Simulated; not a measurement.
**A vibration from a frozen displacement in Al₃GaN₄**

All numbers below come from an electronic-structure code, DFT PBE, scalar-relativistic, plane waves, PAW. Cutoff 420 eV, Γ-centred 6×8×4 k-points, Gaussian smearing of 0.05 eV. No spin polarisation. Energies are free energies at this smearing, counted from the undisturbed cell; pressure is positive in compression.

The undisturbed cell (relaxed at this level; it needn't be the usual structure):

```
CELL_PARAMETERS angstrom
5.08300 0.00000 -0.00018
0.00000 3.15106 0.00000
-0.00358 0.00000 5.45540
ATOMIC_POSITIONS crystal
Al 0.50017 0.50000 0.16730
Al 0.00065 0.50000 0.83503
Al 0.00094 0.00000 0.33148
Ga 0.49941 0.00000 0.66622
N 0.11010 0.00000 0.66627
N 0.12283 0.50000 0.16717
N 0.62584 0.50000 0.84123
N 0.62366 0.00000 0.32529
```

Every Ga atom is moved by x along the Cartesian unit vector (0.707, -0.707, 0.000); the cell and all other atoms stay fixed. The cell's volume is 87.38 Å³; the moved atoms weigh 69.723 u together and the others 136.973 u.

| x (Å) | ΔE (meV/cell) | total force on the moved atoms along the move (eV/Å) | pressure (GPa) |
| --- | --- | --- | --- |
| -0.3000 | 656.32 | 4.3539 | 2.3085 |
| -0.2250 | 370.39 | 3.2717 | 1.3028 |
| -0.1500 | 165.48 | 2.1924 | 0.5711 |
| -0.0750 | 41.68 | 1.1067 | 0.1315 |
| 0.0000 | 0.00 | -0.0001 | 0.0033 |
| 0.0750 | 42.70 | -1.1471 | 0.2077 |
| 0.1500 | 173.68 | -2.3585 | 0.7674 |
| 0.2250 | 398.77 | -3.6613 | 1.7073 |
| 0.2625 | 548.99 | -4.3559 | 2.3284 |
| 0.3000 | 725.89 | -5.0844 | 3.0548 |

**Question.** What frequency belongs to this motion?

**Answer.** The force constant is k = −dF/dx = 15.026 eV/Å², from the parabola through x = -0.0750, 0 and 0.0750. In every cell the moved atoms swing against the rest, so the mass is μ = m₁m₂/(m₁ + m₂) = 46.204 u, and ν̃ = 521.5 cm⁻¹ × √(|k|/μ) = 297 cm⁻¹. The pattern needn't be a normal mode: ν̃² is then a weighted mean of the squared nonzero frequencies at the zone centre of this cell, taken without macroscopic field, so it lies between the lowest and the highest of them.

**Question.** How far does the harmonic law reach?

**Answer.** At x = -0.300 Å, kx²/2 = 676.15 meV against the computed 656.32 meV (-2.9 %): the well is still close to harmonic there.

Cost: 10 runs of about 4.5 core-minutes in all, on Intel Xeon Processor @ 2.70GHz (shared hosts).